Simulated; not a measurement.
# Zinc, hcp under LDA: how the Gaussian smearing moves the result

How small must the Gaussian smearing width be for energy and pressure to settle? The geometry was relaxed under LDA beforehand and stays fixed; 7 values are run, from 0.01 to 1.0 eV. Wanted are the values from which on the energy stays within 10 and 1 meV/atom, and the pressure within 0.5 GPa, of the narrowest run. Within the series other settings stay, but some runs also write fields, which adds to their time. Spin polarisation is left out.

Computed with an electronic-structure code (DFT LDA, plane waves with PAW, scalar-relativistic, unless a step says otherwise).

**Experimental background.**

Zinc: structure, compression and core levels

Zinc is a hexagonal close-packed metal whose cell is stretched along $c$, so that bonding within the basal layers is stronger than between them. The anisotropy shows in the linear thermal expansion at 6.2 GPa, $15\times10^{-6}$ K$^{-1}$ along $a$ and $65\times10^{-6}$ K$^{-1}$ along $c$, from synchrotron diffraction on foil in a diamond-anvil cell with NaCl as medium [1]; the source finds both close to ambient-pressure values [1].

Compression reduces $c/a$. At room temperature the ratio falls to $\sqrt{3}$ near 10 GPa; at 600 K this takes 10.4 GPa [1]. This is the proposed isomorphic change from hcp to hcp′, with no discernible jump in volume [1]. A third-order Birch-Murnaghan fit to room-temperature data spanning both regimes gives $V_0 = 30.6 \pm 0.1$ Å$^3$ for the two-atom cell, $B_0 = 63 \pm 2$ GPa and $B_0' = 5.6 \pm 0.4$ [1]. Thermal expansion makes this volume roughly 2% larger than that of a static lattice, and the bulk modulus correspondingly lower.

Photoemission puts the Zn $2p_{3/2}$ level of a sputtered zinc film at 1021.8 eV [2]. The L$_3$ absorption edge of a 309 nm evaporated film, read at half the slope, lies at 1021.0 eV [4]. The L$_2$ edge from the same spectrum, 1048.0 eV [4], is doubtful: it implies a $2p$ splitting of 27.0 eV, against the usual 23 eV or so.

For ten monolayers of zinc on n-type GaP(100) at 298 K, the $3d$ peak lies at $-10.6 \pm 0.1$ eV relative to the Fermi level, with its spin-orbit components unresolved [3]; this describes a supported overlayer, not bulk zinc.

Sources

[1] "High-pressure high-temperature phase diagram of zinc" (2018, arXiv:1806.09412)
[2] "Zn1−xTex Ovonic Threshold Switching Device Performance and its Correlation to Material Parameters" (2018, doi:10.1038/s41598-018-30207-0)
[3] "Ultrafast time-resolved extreme ultraviolet (XUV) photoelectron spectroscopy of hole transfer in a Zn/n-GaP Schottky junction" (2018, doi:10.1063/1.5046776)
[4] "Demonstration of Near Edge X-ray Absorption Fine Structure Spectroscopy of Transition Metals Using Xe/He Double Stream Gas Puff Target Soft X-ray Source" (2021, doi:10.3390/ma14237337)

The runs below aren't set against these values.

## 1. The structure to begin with

It takes space group P6_3/mmc (No. 194, hexagonal). Conventional cell: a = 2.571 Å, b = 2.571 Å, c = 4.736 Å, α = 90.00°, β = 90.00°, γ = 120.00°. Zn (site symmetry -6m2) has 12 Zn at 2.57 to 2.79 Å as nearest neighbours.

Coordinates:

```
Zn
1.0
     2.57097    0.00000    0.00000
    -1.28549    2.22653    0.00000
     0.00000    0.00000    4.73619
Zn
2
Direct
  0.33333 0.66667 0.25000
  0.66667 0.33333 0.75000
```

## 2. Run at 0.01 eV

The run at 0.01 eV.

input.yaml reads:

```yaml
crystal:
  lattice:
    - [2.5709734941, 0.0, 0.0]
    - [-1.285486747, 2.2265283583, 0.0]
    - [0.0, 0.0, 4.7361908757]
  atoms:
    - { symbol: Zn, position: [0.3333333333, 0.6666666667, 0.25] }
    - { symbol: Zn, position: [0.6666666667, 0.3333333333, 0.75] }
hamiltonian:
  xc: lda
  pseudopotentials:
    kind: paw
    paw:
      Zn: "pseudopotentials/Zn.paw"
basis:
  ecutwfc: 420
  fft_grid_basis: typed
kpoints:
  mp_grid: { grid: [14, 14, 7], shift: [0, 0, 0] }
magnetization:
  spin_polarized: false
scf:
  occupations: { method: gaussian, width: 0.01 }
  lower_state_search: "off"
output:
  stress: true
```

The run is started by

```bash
> dft run input.yaml --threads 2 --pin off --max-ram 5120MiB --backend cpu --events-out ev --progress --plain --runs-dir out
```

Output, shortened:

```text
Warning: <dir> the record states the generating functional pbe (its physics header spells it `PBE`), which answers neither for hamiltonian.xc's functional nor for the lda family's — results may be inconsistent (PPs are generated against a specific XC)
Warning: RAYON_NUM_THREADS=2 ignored (pool sized by the plan → 2); use --threads N
[...]
Pseudopotentials: kind: paw
Pseudopotential: Zn, paw, valence charge 12, recommended cutoff 420 eV (normal), <dir>
Functional definition: SPW92
[...]
Crystal: 2 atoms, lattice volume = 27.112 Å³
Basis set: ecut = 420 eV, 525 PW (Γ)
Bands: 16, of which v1, the nominal top of the filled ones, is band 12 counted from 1 (11 counted from 0)
Symmetry: 24 space group operations
Space group: P63/mmc (ITA 194), of the structure as read, at distance tolerance 3.0e-5 Å
k-points: 96 of 1372
[...]
SCF iter   1: F=—  HF=-6492.509409 eV  |F-HF|=—  |Δ(HF+E_count)|=         —  Δρ=6.05e-3  dr2=3.60e-3  ethr=1.77e-3  ⟨swp⟩=5.7  Hψ=7637  notcnv=0
[...]
SCF iter   6: F=-6492.508780 eV  HF=-6492.508780 eV  |F-HF|=1.62e-10  |Δ(HF+E_count)|=   8.02e-9  Δρ=6.68e-7  dr2=4.38e-11  ethr=6.82e-11  ⟨swp⟩=2.4  Hψ=5889  notcnv=0
[...]
SCF converged after 6 iterations
Free energy (F): -6492.508780 eV
[...]
E sigma→0 (E₀):  -6492.508760 eV
Entropy (-TS):   -0.000039 eV (-0.020 meV/atom)
Fermi energy:    12.309707 eV
[...]
--- Stress (GPa, compression-positive) ---
        0.910690      -0.000000       0.000000
       -0.000000       0.910690       0.000000
        0.000000       0.000000      -1.794827
  P = ⅓ Tr σ = 0.0089 GPa (0.089 kbar)
```

Run time: 0.82 s. Hardware: 2 threads of Intel Xeon Platinum 8488C (Sapphire Rapids), shared host; peak memory 0.45 GiB.

## 3. Run at 0.03 eV

The run at 0.03 eV.

Edit input.yaml of step 2 so:

```diff
@@ -22,3 +22,3 @@
 scf:
-  occupations: { method: gaussian, width: 0.01 }
+  occupations: { method: gaussian, width: 0.03 }
   lower_state_search: "off"
@@ -26 +26,5 @@
   stress: true
+  write_density: true
+  write_potential: true
+  elf: true
+  volumetric_format: npy
```

The run is started by

```bash
> dft run input.yaml --threads 2 --pin off --max-ram 5120MiB --backend cpu --events-out ev --progress --plain --runs-dir out
```

Output, shortened:

```text
Warning: <dir> the record states the generating functional pbe (its physics header spells it `PBE`), which answers neither for hamiltonian.xc's functional nor for the lda family's — results may be inconsistent (PPs are generated against a specific XC)
Warning: RAYON_NUM_THREADS=2 ignored (pool sized by the plan → 2); use --threads N
[...]
Pseudopotentials: kind: paw
Pseudopotential: Zn, paw, valence charge 12, recommended cutoff 420 eV (normal), <dir>
Functional definition: SPW92
[...]
Crystal: 2 atoms, lattice volume = 27.112 Å³
Basis set: ecut = 420 eV, 525 PW (Γ)
Bands: 16, of which v1, the nominal top of the filled ones, is band 12 counted from 1 (11 counted from 0)
Symmetry: 24 space group operations
Space group: P63/mmc (ITA 194), of the structure as read, at distance tolerance 3.0e-5 Å
k-points: 96 of 1372
[...]
SCF iter   1: F=—  HF=-6492.509499 eV  |F-HF|=—  |Δ(HF+E_count)|=         —  Δρ=6.05e-3  dr2=3.60e-3  ethr=1.77e-3  ⟨swp⟩=5.6  Hψ=7590  notcnv=0
[...]
SCF iter   6: F=-6492.508867 eV  HF=-6492.508867 eV  |F-HF|=1.80e-10  |Δ(HF+E_count)|=   8.23e-9  Δρ=6.87e-7  dr2=4.74e-11  ethr=6.90e-11  ⟨swp⟩=5.7  Hψ=9425  notcnv=0
[...]
SCF converged after 6 iterations
Free energy (F): -6492.508867 eV
[...]
E sigma→0 (E₀):  -6492.508792 eV
Entropy (-TS):   -0.000149 eV (-0.074 meV/atom)
Fermi energy:    12.322865 eV
[...]
--- Stress (GPa, compression-positive) ---
        0.886043      -0.000000       0.000000
       -0.000000       0.886043       0.000000
        0.000000       0.000000      -1.763599
  P = ⅓ Tr σ = 0.0028 GPa (0.028 kbar)
--- Band table (eV; the first three rows and the last of 96) ---
  k-point 0: bands = ["1.0997", "3.2684", "4.1555", "4.4277", "4.4277", "4.4932", "4.4932", "4.8898", "4.8898", "5.1596", "5.1596", "8.3026", "9.5706", "27.2345", "30.9676", "31.0358"]
[...]
```

Wall time 1.1 s (2 threads of Intel Xeon Platinum 8488C (Sapphire Rapids), shared host); peak memory 0.46 GiB.

## 4. Run at 0.1 eV

The run at 0.1 eV.

Edit input.yaml of step 3 so:

```diff
@@ -22,3 +22,3 @@
 scf:
-  occupations: { method: gaussian, width: 0.03 }
+  occupations: { method: gaussian, width: 0.1 }
   lower_state_search: "off"
@@ -26,5 +26 @@
   stress: true
-  write_density: true
-  write_potential: true
-  elf: true
-  volumetric_format: npy
```

The run is started by

```bash
> dft run input.yaml --threads 2 --pin off --max-ram 5120MiB --backend cpu --events-out ev --progress --plain --runs-dir out
```

Output, shortened:

```text
Warning: <dir> the record states the generating functional pbe (its physics header spells it `PBE`), which answers neither for hamiltonian.xc's functional nor for the lda family's — results may be inconsistent (PPs are generated against a specific XC)
Warning: RAYON_NUM_THREADS=2 ignored (pool sized by the plan → 2); use --threads N
[...]
Pseudopotentials: kind: paw
Pseudopotential: Zn, paw, valence charge 12, recommended cutoff 420 eV (normal), <dir>
Functional definition: SPW92
[...]
Crystal: 2 atoms, lattice volume = 27.112 Å³
Basis set: ecut = 420 eV, 525 PW (Γ)
Bands: 16, of which v1, the nominal top of the filled ones, is band 12 counted from 1 (11 counted from 0)
Symmetry: 24 space group operations
Space group: P63/mmc (ITA 194), of the structure as read, at distance tolerance 3.0e-5 Å
k-points: 96 of 1372
[...]
SCF iter   1: F=—  HF=-6492.509961 eV  |F-HF|=—  |Δ(HF+E_count)|=         —  Δρ=6.05e-3  dr2=3.61e-3  ethr=1.77e-3  ⟨swp⟩=5.1  Hψ=7479  notcnv=0
[...]
SCF iter   6: F=-6492.509324 eV  HF=-6492.509324 eV  |F-HF|=4.98e-10  |Δ(HF+E_count)|=   1.03e-8  Δρ=9.38e-7  dr2=8.64e-11  ethr=8.02e-11  ⟨swp⟩=2.5  Hψ=6085  notcnv=0
[...]
SCF converged after 6 iterations
Free energy (F): -6492.509324 eV
[...]
E sigma→0 (E₀):  -6492.508815 eV
Entropy (-TS):   -0.001018 eV (-0.509 meV/atom)
Fermi energy:    12.388009 eV
[...]
--- Stress (GPa, compression-positive) ---
        0.833696       0.000000       0.000000
       -0.000000       0.833696       0.000000
        0.000000       0.000000      -1.664527
  P = ⅓ Tr σ = 0.0010 GPa (0.010 kbar)
```

Wall time 0.84 s (2 threads of Intel Xeon Platinum 8488C (Sapphire Rapids), shared host); peak memory 0.45 GiB.

## 5. Run at 0.2 eV

The run at 0.2 eV.

Edit input.yaml of step 4 so:

```diff
@@ -22,3 +22,3 @@
 scf:
-  occupations: { method: gaussian, width: 0.1 }
+  occupations: { method: gaussian, width: 0.2 }
   lower_state_search: "off"
```

The run is started by

```bash
> dft run input.yaml --threads 2 --pin off --max-ram 5120MiB --backend cpu --events-out ev --progress --plain --runs-dir out
```

Output, shortened:

```text
Warning: <dir> the record states the generating functional pbe (its physics header spells it `PBE`), which answers neither for hamiltonian.xc's functional nor for the lda family's — results may be inconsistent (PPs are generated against a specific XC)
Warning: RAYON_NUM_THREADS=2 ignored (pool sized by the plan → 2); use --threads N
[...]
Pseudopotentials: kind: paw
Pseudopotential: Zn, paw, valence charge 12, recommended cutoff 420 eV (normal), <dir>
Functional definition: SPW92
[...]
Crystal: 2 atoms, lattice volume = 27.112 Å³
Basis set: ecut = 420 eV, 525 PW (Γ)
Bands: 16, of which v1, the nominal top of the filled ones, is band 12 counted from 1 (11 counted from 0)
Symmetry: 24 space group operations
Space group: P63/mmc (ITA 194), of the structure as read, at distance tolerance 3.0e-5 Å
k-points: 96 of 1372
[...]
SCF iter   1: F=—  HF=-6492.512292 eV  |F-HF|=—  |Δ(HF+E_count)|=         —  Δρ=6.06e-3  dr2=3.62e-3  ethr=1.77e-3  ⟨swp⟩=4.9  Hψ=7263  notcnv=0
[...]
SCF iter   6: F=-6492.511659 eV  HF=-6492.511659 eV  |F-HF|=4.40e-10  |Δ(HF+E_count)|=   1.00e-8  Δρ=8.94e-7  dr2=7.82e-11  ethr=8.27e-11  ⟨swp⟩=2.5  Hψ=6070  notcnv=0
[...]
SCF converged after 6 iterations
Free energy (F): -6492.511659 eV
[...]
E sigma→0 (E₀):  -6492.507834 eV
Entropy (-TS):   -0.007651 eV (-3.826 meV/atom)
Fermi energy:    12.422031 eV
[...]
--- Stress (GPa, compression-positive) ---
        0.702397      -0.000000       0.000000
       -0.000000       0.702397       0.000000
        0.000000       0.000000      -1.281098
  P = ⅓ Tr σ = 0.0412 GPa (0.412 kbar)
```

Wall time 0.81 s (2 threads of Intel Xeon Platinum 8488C (Sapphire Rapids), shared host); peak memory 0.45 GiB.

## 6. Run at 0.3 eV

The run at 0.3 eV.

Edit input.yaml of step 5 so:

```diff
@@ -22,3 +22,3 @@
 scf:
-  occupations: { method: gaussian, width: 0.2 }
+  occupations: { method: gaussian, width: 0.3 }
   lower_state_search: "off"
@@ -26 +26,5 @@
   stress: true
+  write_density: true
+  write_potential: true
+  elf: true
+  volumetric_format: npy
```

The run is started by

```bash
> dft run input.yaml --threads 2 --pin off --max-ram 5120MiB --backend cpu --events-out ev --progress --plain --runs-dir out
```

Output, shortened:

```text
Warning: <dir> the record states the generating functional pbe (its physics header spells it `PBE`), which answers neither for hamiltonian.xc's functional nor for the lda family's — results may be inconsistent (PPs are generated against a specific XC)
Warning: RAYON_NUM_THREADS=2 ignored (pool sized by the plan → 2); use --threads N
[...]
Pseudopotentials: kind: paw
Pseudopotential: Zn, paw, valence charge 12, recommended cutoff 420 eV (normal), <dir>
Functional definition: SPW92
[...]
Crystal: 2 atoms, lattice volume = 27.112 Å³
Basis set: ecut = 420 eV, 525 PW (Γ)
Bands: 16, of which v1, the nominal top of the filled ones, is band 12 counted from 1 (11 counted from 0)
Symmetry: 24 space group operations
Space group: P63/mmc (ITA 194), of the structure as read, at distance tolerance 3.0e-5 Å
k-points: 96 of 1372
[...]
SCF iter   1: F=—  HF=-6492.517578 eV  |F-HF|=—  |Δ(HF+E_count)|=         —  Δρ=6.09e-3  dr2=3.63e-3  ethr=1.77e-3  ⟨swp⟩=4.9  Hψ=7083  notcnv=0
[...]
SCF iter   6: F=-6492.516943 eV  HF=-6492.516943 eV  |F-HF|=4.72e-10  |Δ(HF+E_count)|=   8.52e-8  Δρ=5.92e-6  dr2=3.68e-9  ethr=4.17e-10  ⟨swp⟩=8.4  Hψ=10285  notcnv=0
[...]
SCF converged after 6 iterations
Free energy (F): -6492.516943 eV
[...]
E sigma→0 (E₀):  -6492.506994 eV
Entropy (-TS):   -0.019897 eV (-9.949 meV/atom)
Fermi energy:    12.434787 eV
[...]
--- Stress (GPa, compression-positive) ---
        0.566473      -0.000000       0.000000
       -0.000000       0.566473       0.000000
        0.000000       0.000000      -0.887536
  P = ⅓ Tr σ = 0.0818 GPa (0.818 kbar)
--- Band table (eV; the first three rows and the last of 96) ---
  k-point 0: bands = ["1.0999", "3.2689", "4.1560", "4.4278", "4.4278", "4.4933", "4.4933", "4.8902", "4.8902", "5.1599", "5.1599", "8.3025", "9.5709", "27.2346", "30.9678", "31.0359"]
[...]
```

It took 1.1 s on 2 threads of Intel Xeon Platinum 8488C (Sapphire Rapids), shared host; peak memory 0.46 GiB.

## 7. Run at 0.6 eV

The run at 0.6 eV.

Edit input.yaml of step 6 so:

```diff
@@ -22,3 +22,3 @@
 scf:
-  occupations: { method: gaussian, width: 0.3 }
+  occupations: { method: gaussian, width: 0.6 }
   lower_state_search: "off"
@@ -26,5 +26 @@
   stress: true
-  write_density: true
-  write_potential: true
-  elf: true
-  volumetric_format: npy
```

The run is started by

```bash
> dft run input.yaml --threads 2 --pin off --max-ram 5120MiB --backend cpu --events-out ev --progress --plain --runs-dir out
```

Output, shortened:

```text
Warning: <dir> the record states the generating functional pbe (its physics header spells it `PBE`), which answers neither for hamiltonian.xc's functional nor for the lda family's — results may be inconsistent (PPs are generated against a specific XC)
Warning: RAYON_NUM_THREADS=2 ignored (pool sized by the plan → 2); use --threads N
[...]
Pseudopotentials: kind: paw
Pseudopotential: Zn, paw, valence charge 12, recommended cutoff 420 eV (normal), <dir>
Functional definition: SPW92
[...]
Crystal: 2 atoms, lattice volume = 27.112 Å³
Basis set: ecut = 420 eV, 525 PW (Γ)
Bands: 16, of which v1, the nominal top of the filled ones, is band 12 counted from 1 (11 counted from 0)
Symmetry: 24 space group operations
Space group: P63/mmc (ITA 194), of the structure as read, at distance tolerance 3.0e-5 Å
k-points: 96 of 1372
[...]
SCF iter   1: F=—  HF=-6492.547677 eV  |F-HF|=—  |Δ(HF+E_count)|=         —  Δρ=6.14e-3  dr2=3.67e-3  ethr=1.77e-3  ⟨swp⟩=4.7  Hψ=6781  notcnv=0
[...]
SCF iter   6: F=-6492.547051 eV  HF=-6492.547051 eV  |F-HF|=6.11e-10  |Δ(HF+E_count)|=   8.45e-8  Δρ=7.36e-6  dr2=5.91e-9  ethr=4.17e-10  ⟨swp⟩=4.3  Hψ=5679  notcnv=0
[...]
SCF converged after 6 iterations
Free energy (F): -6492.547051 eV
[...]
E sigma→0 (E₀):  -6492.507090 eV
Entropy (-TS):   -0.079923 eV (-39.961 meV/atom)
Fermi energy:    12.453364 eV
[...]
--- Stress (GPa, compression-positive) ---
        0.488085      -0.000000       0.000000
       -0.000000       0.488085       0.000000
        0.000000       0.000000      -0.087085
  P = ⅓ Tr σ = 0.2964 GPa (2.964 kbar)
```

Run time: 0.78 s. Hardware: 2 threads of Intel Xeon Platinum 8488C (Sapphire Rapids), shared host; peak memory 0.45 GiB.

## 8. Run at 1.0 eV

The run at 1.0 eV.

Edit input.yaml of step 7 so:

```diff
@@ -22,3 +22,3 @@
 scf:
-  occupations: { method: gaussian, width: 0.6 }
+  occupations: { method: gaussian, width: 1.0 }
   lower_state_search: "off"
```

The run is started by

```bash
> dft run input.yaml --threads 2 --pin off --max-ram 5120MiB --backend cpu --events-out ev --progress --plain --runs-dir out
```

Output, shortened:

```text
Warning: <dir> the record states the generating functional pbe (its physics header spells it `PBE`), which answers neither for hamiltonian.xc's functional nor for the lda family's — results may be inconsistent (PPs are generated against a specific XC)
Warning: RAYON_NUM_THREADS=2 ignored (pool sized by the plan → 2); use --threads N
band count auto-derived: 17 (N_el = 24.0; filled up to band 12; 16 by the electrons, moments and atoms)
[...]
Pseudopotentials: kind: paw
Pseudopotential: Zn, paw, valence charge 12, recommended cutoff 420 eV (normal), <dir>
Functional definition: SPW92
[...]
Crystal: 2 atoms, lattice volume = 27.112 Å³
Basis set: ecut = 420 eV, 525 PW (Γ)
Bands: 17, of which v1, the nominal top of the filled ones, is band 12 counted from 1 (11 counted from 0)
Symmetry: 24 space group operations
Space group: P63/mmc (ITA 194), of the structure as read, at distance tolerance 3.0e-5 Å
k-points: 96 of 1372
[...]
SCF iter   1: F=—  HF=-6492.619462 eV  |F-HF|=—  |Δ(HF+E_count)|=         —  Δρ=6.20e-3  dr2=3.74e-3  ethr=1.77e-3  ⟨swp⟩=4.7  Hψ=7041  notcnv=0
[...]
SCF iter   6: F=-6492.618871 eV  HF=-6492.618871 eV  |F-HF|=5.41e-10  |Δ(HF+E_count)|=   1.24e-8  Δρ=1.60e-5  dr2=2.76e-8  ethr=4.17e-10  ⟨swp⟩=3.7  Hψ=6468  notcnv=0
[...]
SCF converged after 6 iterations
Free energy (F): -6492.618871 eV
[...]
E sigma→0 (E₀):  -6492.504325 eV
Entropy (-TS):   -0.229092 eV (-114.546 meV/atom)
Fermi energy:    12.466336 eV
[...]
--- Stress (GPa, compression-positive) ---
        1.112541      -0.000000       0.000000
       -0.000000       1.112541       0.000000
        0.000000       0.000000       0.384874
  P = ⅓ Tr σ = 0.8700 GPa (8.700 kbar)
```

Wall time 0.87 s (2 threads of Intel Xeon Platinum 8488C (Sapphire Rapids), shared host); peak memory 0.45 GiB.

## 9. Convergence table

Energies count from the run at 0.01 eV.

| smearing (eV) | F (meV/atom) | E(σ → 0) (meV/atom) | P (GPa) | SCF cycles | CPU time |
| --- | --- | --- | --- | --- | --- |
| 0.01 | 0.00 | 0.00 | 0.01 | 6 | 1.4 s |
| 0.03 | -0.04 | -0.02 | 0.00 | 6 | 1.8 s |
| 0.1 | -0.27 | -0.03 | 0.00 | 6 | 1.4 s |
| 0.2 | -1.44 | 0.46 | 0.04 | 6 | 1.3 s |
| 0.3 | -4.08 | 0.88 | 0.08 | 6 | 1.8 s |
| 0.6 | -19.14 | 0.83 | 0.30 | 6 | 1.3 s |
| 1.0 | -55.05 | 2.22 | 0.87 | 6 | 1.4 s |

## 10. What came out

| quantity | value |
| --- | --- |
| E(σ → 0) stays within 10 meV/atom of 0.01 eV | up to 1.0 eV |
| E(σ → 0) stays within 1 meV/atom | up to 0.6 eV |
| pressure stays within 0.5 GPa | up to 0.6 eV |
| pressure at 0.01 eV | 0.01 GPa |
| energy of a separate run on a finer mesh (23×23×11) | -1.6 meV/atom from 0.01 eV |

**Reading.** The far end, 1.0 eV, lies +2.2 meV/atom and +0.9 GPa from the yardstick. Over the range F shifts by -55.0 meV/atom, while E(σ → 0) shifts by +2.2. In theory F falls as the square of the width under this scheme, but here the ratio is not steady: the mesh at narrow widths, or a density of states that varies over the wide ones, can both cause that. The mesh (14×14×7) is fixed, so the narrowest widths carry a k-point error of their own. The yardstick itself is unsettled by 1.6 meV/atom against the finer mesh, so the thresholds above hold only within this series, and wider smearing, which averages over more states, can land nearer the fine-mesh value than the narrowest does. The cell taken over is 11 % smaller than the measured one (15.21 Å³/atom, COD), which weighs on all values here.
